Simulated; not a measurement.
Re: competing structures

Level of theory: DFT PBE, scalar-relativistic, plane waves, PAW. Settings: cutoff 420 eV, Γ-centred meshes no coarser than 0.19 Å⁻¹ for metals and 0.3 Å⁻¹ for insulators (2π included), Gaussian smearing.

All energies are static (0 K, no zero-point motion). Only the structures computed here compete, so a lower one can exist. The k mesh leaves about 4 meV/atom of noise in metals. Spin–orbit coupling is left out. No run is spin-polarised.

```csv
#,started from,space group,atoms,V (Å³/atom),ΔE (meV/atom),gap on mesh (eV)
1,database cell,P6_3/mmc (No. 194),4,14.9,0,0.00
2,database cell,P6_3/mmc (No. 194),2,14.9,1,0.00
3,database cell,R-3m (No. 166),3,15.0,12,0.00
4,database cell,Fm-3m (No. 225),1,15.0,65,0.00
5,beta-tungsten (A15) type,Pm-3n (No. 223),8,15.2,175,0.00
6,omega type,P6/mmm (No. 191),3,15.2,180,0.00
7,"sites of a reported C cell, changed",R-3m (No. 166),4,15.4,309,0.00
8,bcc type,Im-3m (No. 229),1,15.1,310,0.00
9,"sites of a reported S cell, changed",R-3c (No. 167),6,15.6,481,0.00
10,sites of a reported Ga cell,Cmcm (No. 63),2,16.0,491,0.00
11,"black phosphorus type, changed",Fmmm (No. 69),2,16.0,699,0.00
12,alpha-gallium type,Cmce (No. 64),4,17.0,776,0.00
13,a random cell,P6/mmm (No. 191),5,20.1,1013,0.00
14,beta-tin type,I4_1/amd (No. 141),2,16.5,1019,0.00
15,simple hexagonal type,P6/mmm (No. 191),1,16.3,1059,0.00
16,"sites of a reported K cell, changed",P4/mmm (No. 123),5,17.8,1099,0.00
17,alpha-boron type,R-3m (No. 166),12,20.8,1230,0.00
18,sites of a reported Si cell,Ia-3 (No. 206),8,20.2,1385,0.00
19,sites of a reported P cell,P4/mmm (No. 123),1,17.2,1390,0.00
20,diamond type,Fd-3m (No. 227),2,22.6,1616,0.00
```

The first two are tied within the noise. The first: Space group P6_3/mmc (No. 194), hexagonal, a = 2.777 Å, c = 8.951 Å. Re on Wyckoff site a (2 atoms of the primitive cell) is coordinated by 12 Re at 2.75–2.78 Å; Re on Wyckoff site c (2 atoms of the primitive cell) has 12 Re at 2.75–2.78 Å.

```
Re
1.0
     2.77672    0.00000    0.00000
    -1.38836    2.40471    0.00000
     0.00000    0.00000    8.95055
Re
4
Direct
  0.00000 0.00000 0.00000
  0.33333 0.66667 0.25000
  0.00000 0.00000 0.50000
  0.66667 0.33333 0.75000
```

The second: Space group P6_3/mmc (No. 194), hexagonal, a = 2.775 Å, c = 4.483 Å. Re is coordinated by 12 Re at 2.76–2.78 Å.

Cost: 41 of the runs behind this (PBE cell relaxation) needed 2.8 s to 5.3 min of wall time each (median 41 s), on 1 to 4 threads of various AMD EPYC, Arm Neoverse and Intel Xeon processors (where recorded). Some hosts were shared with other jobs. The program was a development build.
